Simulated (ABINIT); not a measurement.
SmS, 2 atoms in the cell. The structure is cubic, space group Fm-3m (No. 225). The conventional cell has a = 5.880 Å, b = 5.880 Å, c = 5.880 Å, α = 90.00°, β = 90.00°, γ = 90.00°. Sm (site symmetry m-3m) has 6 S at 2.94 Å as nearest neighbours. Around S (site symmetry m-3m) lie 6 Sm at 2.94 Å. 

* Program: ABINIT 10.8.3 (patched build)
* Task: single point
* Functional: LDA
* Potentials or basis: JTH PAW LDA v2.0
* Cutoff: 680 eV
* k mesh: 5 × 5 × 5
* Occupations: fermi-dirac, width 0.05 eV
* Spin: collinear spin, ferromagnetic start
* Starting moments: [5.0, 0.0] μB
* Fine-grid cutoff: 1278.94 eV

Potentials or basis: JTH PAW LDA v2.0.

Run with:

```bash
$ abinit run.abi > log 2>&1
```

Hardware: 1 thread of Intel(R) Xeon(R) Platinum 8488C (Sapphire Rapids), on a shared host.

Estimate the wall time of this run.

It took 70 s on 1 thread of Intel(R) Xeon(R) Platinum 8488C (Sapphire Rapids), on a shared host, peak memory 0.16 GiB. Counts: scf iterations 39, mpi ranks 1, k points 10, bands 20, plane waves 2061.
